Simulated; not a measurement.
## NbRu$_{3}$: do energies and stresses tell the same story?

These are results of an electronic-structure code, DFT PBEsol, scalar-relativistic, plane waves, PAW, not measurements.

Settings: cutoff 420 eV, Γ-centred mesh 12×12×12 on the computed 4-atom cell, Gaussian smearing of 0.10 eV; no spin polarisation.

Relaxed cell: Pm-3m, a = 3.851 Å, b = 3.851 Å, c = 3.851 Å, α = 90.00°, β = 90.00°, γ = 90.00°, 4 atoms in the primitive cell. Whether it is the stable form of this composition wasn't checked.

Energies at zero smearing and pressures from the stress tensor, at volumes with shape and atoms relaxed:
```json
{"V (Å³/atom)": "13.422", "E − E(first) (meV/atom)": "0.00", "P (GPa)": "20.97"}
{"V (Å³/atom)": "13.851", "E − E(first) (meV/atom)": "-40.34", "P (GPa)": "9.63"}
{"V (Å³/atom)": "14.279", "E − E(first) (meV/atom)": "-52.74", "P (GPa)": "0.00"}
{"V (Å³/atom)": "14.708", "E − E(first) (meV/atom)": "-41.42", "P (GPa)": "-8.15"}
{"V (Å³/atom)": "15.136", "E − E(first) (meV/atom)": "-10.01", "P (GPa)": "-15.06"}
```

**Question.** Check P = −dE/dV between neighbouring volumes, and get the bulk modulus from the pressures alone.

**Answer.** With 1 eV/Å³ = 160.2 GPa:
| middle V (Å³/atom) | −ΔE/ΔV (GPa) | mean P (GPa) |
| --- | --- | --- |
| 13.637 | 15.089 | 15.300 |
| 14.065 | 4.636 | 4.815 |
| 14.493 | -4.233 | -4.074 |
| 14.922 | -11.749 | -11.604 |

The two differ by 0.21 GPa at most. The mean of two end pressures misses the average over a step by about ΔV² P″/12, up to 0.16 GPa here; with that taken off 0.06 GPa remains. The stress is the derivative of the free energy, not of the energy at zero smearing, and with free energies 0.00 GPa remains. Around V = 14.279 Å³/atom, the two neighbours give B = −V ΔP/ΔV = 14.279 × 17.78 / 0.857 = 296.3 GPa, against B0 = 295.0 GPa from the Birch–Murnaghan fit of the energies.

Wall-clock times with 4 atoms in the input, where recorded: PBEsol single point (5 runs), 7 to 46 s each; PBEsol cell relaxation, 43 s. They ran on one thread of Arm Neoverse V2. Launch command: `dft run input.yaml --threads 1 --pin off --max-ram 2560MiB --backend cpu --events-out ev --progress --plain --runs-dir out`. Each time covers all that its run computed. The hosts were shared with other jobs. The program was a development build.
